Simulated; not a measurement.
Fe (P63/mmc), DFT, r2SCAN, PAW with the program's default frozen-core files, scalar-relativistic.

Command: `dft run input.yaml --threads 2 --pin off --max-ram 5120MiB --backend cpu --events-out ev --progress --plain --runs-dir out`

```yaml
crystal:
  lattice:
    - [2.347, 0.0, 0.0]
    - [-1.1735, 2.0325616227, 0.0]
    - [0.0, 0.0, 3.797]
  atoms:
    - { symbol: Fe, position: [0.3333333333, 0.6666666667, 0.25], spin: 3.0, spin_axis: [1.0, 0.0, 0.0] }
    - { symbol: Fe, position: [0.6666666667, 0.3333333333, 0.75], spin: 3.0, spin_axis: [1.0, 0.0, 0.0] }
magnetization:
  noncollinear: true
  spin_spiral: { q: [0.1666666667, 0.1666666667, 0.0] }
kpoints:
  mp_grid: { grid: [18, 18, 7], shift: [0.5, 0.5, 0.0] }
scf:
  occupations: { method: fermi_dirac, width: 0.1 }
  max_iter: 100
  lower_state_search: "off"
hamiltonian:
  xc: r2scan
  pseudopotentials: { kind: paw }
output:
  eigenvalues: false
```

**Question.** How does this run end?

**Answer.** The input was rejected before any iteration.
```
Error: 2 input errors — fix all and re-run
  1. magnetization.spin_spiral with hamiltonian.xc: <meta-GGA that reads τ> — the kinetic-energy density and its potential take one momentum for both of a spinor's components; use an LDA or a GGA
```

Run time: the run behind this (2 atoms in its input) lasted 0.02 s of wall time on 2 threads of AMD EPYC 9B45 (Zen 5). The host was shared with other jobs. The program was a development build.
